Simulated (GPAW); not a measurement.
# Zr (P6_3/mmc) in GPAW: relaxation of the atoms with LDA

Aim: the relaxation of the atoms of Zr with LDA.

Program: GPAW 26.7.0. These are calculated values, not measurements. Logs are shortened: lines on timing, memory, paths and dates and some standing lists are left out, and cuts for length are marked. The log counts tension as positive stress, the text compression.

## 1. The undisturbed crystal

Symmetry: P6_3/mmc, No. 194, hexagonal system. Conventional cell: a = 3.232 Å, b = 3.232 Å, c = 5.147 Å, α = 90.00°, β = 90.00°, γ = 120.00°. Around Zr (site symmetry -6m2) lie 12 Zr at 3.18 to 3.23 Å.

## 2. Relaxation of the atoms, LDA (volume scaled by 1.25)

Input file run.py:

```python
from ase import Atoms
from ase.io import write
from ase.optimize import LBFGS
from gpaw import GPAW, PW

atoms = Atoms(['Zr', 'Zr'],
              cell=[[3.4815664591, 0.0, 0.0],
                    [-1.7407832295, 3.0151249985, 0.0],
                    [0.0, 0.0, 5.5444376748]],
              scaled_positions=[[0.6666666667, 0.3333333333, 0.75],
                                [0.3333333333, 0.6666666667, 0.25]],
              pbc=True)

calc = GPAW(mode=PW(600),
            xc='LDA',
            kpts={'size': (9, 9, 5), 'gamma': True},
            occupations={'name': 'methfessel-paxton', 'width': 0.1, 'order': 1},
            nbands=24,
            convergence={'density': 1e-05, 'forces': 0.0001},
            maxiter=150,
            txt='gpaw.txt')
atoms.calc = calc
opt = LBFGS(atoms, trajectory='relax.traj', logfile='-')
done = opt.run(fmax=0.02, steps=40)
calc.write('gs.gpw')
write('result.traj', atoms)
print('Converged:', done)
print('Cell:', atoms.cell.cellpar().round(4))
print('Volume:', round(atoms.get_volume(), 4))
print(atoms.get_scaled_positions().round(5))
```

Potentials or basis: the program's PAW data sets (release 1.2.1) made for this functional, pw.

On the command line:

```sh
$ OMP_NUM_THREADS=1 python run.py
```

gpaw.txt:

```text
__  _  _
 | _ |_)|_||  |
 |__||  | ||/\| - 26.7.0

Input parameters:
  mode=PW(ecut=600.0),
  convergence={'density': 1e-05, 'forces': 0.0001},
  kpts=MonkhorstPack(size=(9, 9, 5), gamma=True),
  maxiter=150,
  nbands=24,
  occupations=Occupations(name='methfessel-paxton', width=0.1, order=1),
  xc=XC(name='LDA')

Diagonalizing LCAO Hamiltonian
Converting LCAO to pw mode

           Zr

        Zr

Atoms  # Å, Bohr magnetons
|   | symbol |         x |        y |        z |    initial magnetic moments |
|---|--------|-----------|----------|----------|-----------------------------|
| 0 |     Zr |  1.740783 | 1.005042 | 4.158328 | ( 0.0000,  0.0000,  0.0000) |
| 1 |     Zr | -0.000000 | 2.010083 | 1.386109 | ( 0.0000,  0.0000,  0.0000) |

Unit cell  # Å
| periodic |         x |        y |        z |  lengths |     angles |
|----------|-----------|----------|----------|----------|------------|
|      yes |  3.481566 | 0.000000 | 0.000000 | 3.481566 |  90.000000 |
|      yes | -1.740783 | 3.015125 | 0.000000 | 3.481566 |  90.000000 |
|      yes |  0.000000 | 0.000000 | 5.544438 | 5.544438 | 120.000000 |

Number of symmetries: 12
Symmetry operations  # r_c * U_cc + t_c -> r_c
|    | kind |            matrix            |
|----|------|------------------------------|
|  0 |  σ   |  1, 1, 0,  0,-1, 0,  0, 0, 1 |
|  1 |  S6  |  1, 1, 0, -1, 0, 0,  0, 0,-1 |
|  2 |  E   |  1, 0, 0,  0, 1, 0,  0, 0, 1 |
|  3 |  C2  |  1, 0, 0, -1,-1, 0,  0, 0,-1 |
|  4 |  C2  |  0, 1, 0,  1, 0, 0,  0, 0,-1 |
|  5 |  C3  |  0, 1, 0, -1,-1, 0,  0, 0, 1 |
|  6 |  S6  |  0,-1, 0,  1, 1, 0,  0, 0,-1 |
|  7 |  σ   |  0,-1, 0, -1, 0, 0,  0, 0, 1 |
|  8 |  σ   | -1, 0, 0,  1, 1, 0,  0, 0, 1 |
|  9 |  i   | -1, 0, 0,  0,-1, 0,  0, 0,-1 |
| 10 |  C3  | -1,-1, 0,  1, 0, 0,  0, 0, 1 |
| 11 |  C2  | -1,-1, 0,  0, 1, 0,  0, 0,-1 |

BZ-sampling:
  Number of BZ points: 405
  Number of IBZ points: 50

  Monkhorst-Pack size: [9, 9, 5]
  Monkhorst-Pack shift: [0, 0, 0]

K-points  # in reciprocal-cell coordinates
|     |                                coordinates |     weight |
|-----|--------------------------------------------|------------|
|   0 | (  0.00000000,   0.00000000,   0.00000000) | 0.00246914 |
|   1 | (  0.00000000,   0.00000000,   0.20000000) | 0.00493827 |
|   2 | (  0.00000000,   0.00000000,   0.40000000) | 0.00493827 |
|   3 | (  0.11111111,   0.00000000,  -0.40000000) | 0.01481481 |
|   4 | (  0.11111111,   0.00000000,  -0.20000000) | 0.01481481 |
|   5 | (  0.11111111,   0.00000000,   0.00000000) | 0.01481481 |
|   6 | (  0.11111111,   0.00000000,   0.20000000) | 0.01481481 |
|   7 | (  0.11111111,   0.00000000,   0.40000000) | 0.01481481 |
|   8 | (  0.22222222,  -0.11111111,   0.00000000) | 0.01481481 |
|   9 | (  0.22222222,  -0.11111111,   0.20000000) | 0.02962963 |
| ... |                                            |            |
|  49 | (  0.44444444,   0.44444444,   0.40000000) | 0.02962963 |

Plane wave coefficients: 1963
Cutoff: 600.0 eV

Spin-components: 1 (collinear spins)
Bands:           24
Projectors:      12
Spin-degeneracy: 2
Datatype:        complex128

Parallelization:
  kpt:    1
  domain: 1
  band:   1

Density:
  Valence electrons: 24.0
  Components: 1
  Grid points: [20 20 32]
  Charge: 0.0  # |e|

Potential:
  Grid points: [20 20 32]

species:
  Zr:
    name:    Zirconium
    Z:       40.0
    valence: 12
    core:    28
    charge:  0.0  # [|e|]
    compensation charges:
      type: gauss
      rc: 0.40  # [Å]
      lmax: 2
    cutoffs:
      filter: 2.39  # [Å]
      core: 1.59  # [Å]
    projectors
    | kind |    occ | energy [eV] | rcut [Å] |
    |------|--------|-------------|----------|
    |   4s |  2.000 |     -54.491 |    1.323 |
    |   5s |  2.000 |      -4.587 |    1.323 |
    |   4p |  6.000 |     -32.510 |    1.334 |
    |   5p |  0.000 |      -1.548 |    1.334 |
    |   4d |  2.000 |      -3.736 |    1.244 |
    |    d |        |      23.475 |    1.244 |

    Using partial waves for Zr as LCAO basis

Reference energy: -195573.125391  # eV

eigensolver:
  PPCG
  Converge bands: occupied
  niter=2

density mixing:
  MSR1-Mixer
  Pratt-step length: 0.05
  Maximum mixing coefficient: 0.75
  Old densities: 10
  SVD Regularization: 0.005
  Good broyden scale: 1.0
  Trust region scale: 1.0
  Backstep threshold: 4.0
  History deletion threshold: 6.0
  Fourier metric: weight=20.0, sigma=0.015

occupation numbers:
  Methfessel-Paxton:
    width: 0.1000  # eV
    order: 1

poisson solver:
  ecut: 4800.0  # eV

xc functional:
  name: None

convergence criteria:
- Maximum integral of absolute [dens]ity change: 1e-05 electrons / valence electron
- Maximum change in the atomic [forces] across last 2 cycles: 0.0001 eV/Ang OR
Maximum error relative to the maximum force is below inf
- Maximum [total energy] change in last 3 cyles: 0.0005 eV / valence electron
- Maximum integral of absolute [eigenst]ate change: 4e-08 eV^2 / valence electron
maximum number of iterations: 150

SCF iterations
|iter     | |      energy | eigst |  dens |force |
|---------|-|-------------|-------|-------|------|
|iter:   1| |  -15.689346 | +0.12 |       |      |
|iter:   2| |  -15.634743 | -1.65 | -1.24 |      |
|iter:   3| |  -15.358550 | -1.36 | -1.28 |      |
|iter:   4| |  -15.357170 | -2.70 | -1.91 |      |
|iter:   5| |  -15.357695c| -4.20 | -2.37 |      |
|iter:   6| |  -15.357699c| -5.79 | -3.48 |      |
|iter:   7| |  -15.357700c| -7.20 | -4.06 |      |
|iter:   8| |  -15.357700c| -7.65c| -4.98 |      |
|iter:   9| |  -15.357700c| -8.72c| -5.64c|      |
|iter:  10| |  -15.357700c| -9.22c| -6.49c|-6.31c|

Converged in 10 steps
Energy contributions relative to reference atoms: (reference = -195573.125391)

Energy contributions:
  Kinetic:         -17.229679
  Coulomb:          11.201322
  Zero:              0.729708
  External:          0.000000
  Xc:              -10.059529
  Entropy:           0.000719
  Spinorbit:         0.000000
  ----------------------------
  Free energy:     -15.357460
  Extrapolated:    -15.357700

dipole moment: (0.000000, 0.000001, 0.000001)  # |e|*Ang

Fermi level: 6.827
Eigenvalues  # (at kpt = [0.000, 0.000, 0.000])
| band index |      eig [eV] | occ [0-2] |
|------------|---------------|-----------|
|          0 |       -42.399 |     2.000 |
|        ... |               |           |
|          2 |       -20.676 |     2.000 |
|          3 |       -20.238 |     2.000 |
|          4 |       -20.238 |     2.000 |
|          5 |       -20.193 |     2.000 |
|          6 |       -20.167 |     2.000 |
|          7 |       -20.167 |     2.000 |
[... 8 lines left out ...]
|         16 |         8.449 |    -0.000 |
|         17 |         8.449 |    -0.000 |
|        ... |               |           |
|         23 |        20.796 |     0.000 |

No gap
No difference between direct/indirect transitions

Forces  # eV/Ang
|        x |        y |        z |
|----------|----------|----------|
| -0.00000 | -0.00000 |  0.00000 |  # Zr   0
|  0.00000 |  0.00000 | -0.00000 |  # Zr   1

# Writing to gs.gpw (mode='')
```

stdout:

```text
Step          Energy          fmax
LBFGS:    0      -15.357460        0.000000
Converged: True
Cell: [  3.4816   3.4816   5.5444  90.      90.     120.    ]
Volume: 58.2019
[[0.66667 0.33333 0.75   ]
 [0.33333 0.66667 0.25   ]]
```

It took 30 s on 1 thread of Arm Neoverse V1, shared host; peak memory 0.18 GiB.

What came out:

```
Free energy            : -15.3575 eV
Band gap on the k mesh : none (metal or under the smearing width)
```

Final structure:
```xyz
2
Lattice="3.4816 0.0000 0.0000 -1.7408 3.0151 0.0000 0.0000 0.0000 5.5444" Properties=species:S:1:pos:R:3 pbc="T T T"
Zr    1.7408    1.0050    4.1583
Zr    0.0000    2.0101    1.3861
```

Levels at points of the mesh, in eV from the Fermi level:
```
           k point  band 10  band 11  band 12  band 13  band 14  band 15
(0.00, 0.00, 0.00)    -2.53     0.59     0.71     0.71     0.80     1.21
```

Caveat: the relaxation stopped at its first step, so nothing moved; the real-space grid changes only in steps as the cell moves; this smearing can pin the Fermi level at a band edge.
